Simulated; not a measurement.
# Li3Hg, one cell by several methods

```
Li Hg
1.0
     0.06561    3.31331    3.31331
     3.31331    0.06561    3.31331
     3.31331    3.31331    0.06561
Li Hg
3 1
Cartesian
  1.6731 1.6731 1.6731
  5.0192 5.0192 5.0192
  3.3461 3.3461 3.3461
  0.0000 0.0000 0.0000
```

Atom numbers follow the list: Li1, Li2, Li3, Hg4.

The cell comes from COD entry 1539517, which wasn't checked; take it as a given geometry. It is an old determination, and later ones may differ. The listed cell was then made from it by scaling, straining or moving an atom.

Spin–orbit coupling is left out, though it moves levels of the heavy atoms by tenths of an eV or more.

All numbers are computed: DFT, LDA, PAW with the program's default frozen-core files, scalar-relativistic; DFT, LDA, all-electron PAW with datasets made for the crystal, scalar-relativistic; DFT, LDA, all-electron LAPW, scalar-relativistic.

For PAW: a Γ-centred 10×10×10 k mesh, Fermi–Dirac smearing of 0.08 eV, cutoff 420 eV, no spin polarisation; the PAW files were made with PBE, and the program remakes their frozen cores for this functional. The crystal-made all-electron datasets (AE datasets) take a cutoff of 260 eV at this cell. LAPW targets a basis error of 0.5 meV/atom. The runs share mesh, smearing and spin set-up. Plane-wave (PAW) pressures include the program's estimate of the Pulay term.

Stress and pressure are positive in compression.

The change that made this cell: equal xy, yz and zx engineering shear strains of +2 %.

Spin–orbit coupling is left out, which moves gradients at and beside heavy atoms by some per cent and at worst by a factor of two.

In a metal, gradients converge slowly with the k mesh: the values move by tens of per cent from one mesh to another, at times in sign, so only the comparison on one mesh counts.

| quantity | PAW | AE datasets | LAPW |
| --- | --- | --- | --- |
| pressure (GPa) | -2.91 | -2.90 | -2.90 |
| stress yz (GPa) | -0.37 | -0.37 | -0.37 |
| stress xz (GPa) | -0.37 | -0.37 | -0.37 |
| stress xy (GPa) | -0.37 | -0.37 | -0.37 |
| largest principal field gradient Vzz at Hg4 (10²¹ V/m²) | -2.42 | -2.43 | – |

Time and hardware: 3 timed runs behind this (inputs of 4 atoms) needed 9.4 to 40 s of wall time each, on one thread of Arm Neoverse V2. Launch command: `dft run input.yaml --threads 1 --pin off --max-ram 4096MiB --backend cpu --events-out ev --progress --plain --runs-dir out`. The hosts were shared, and the program was a development build.
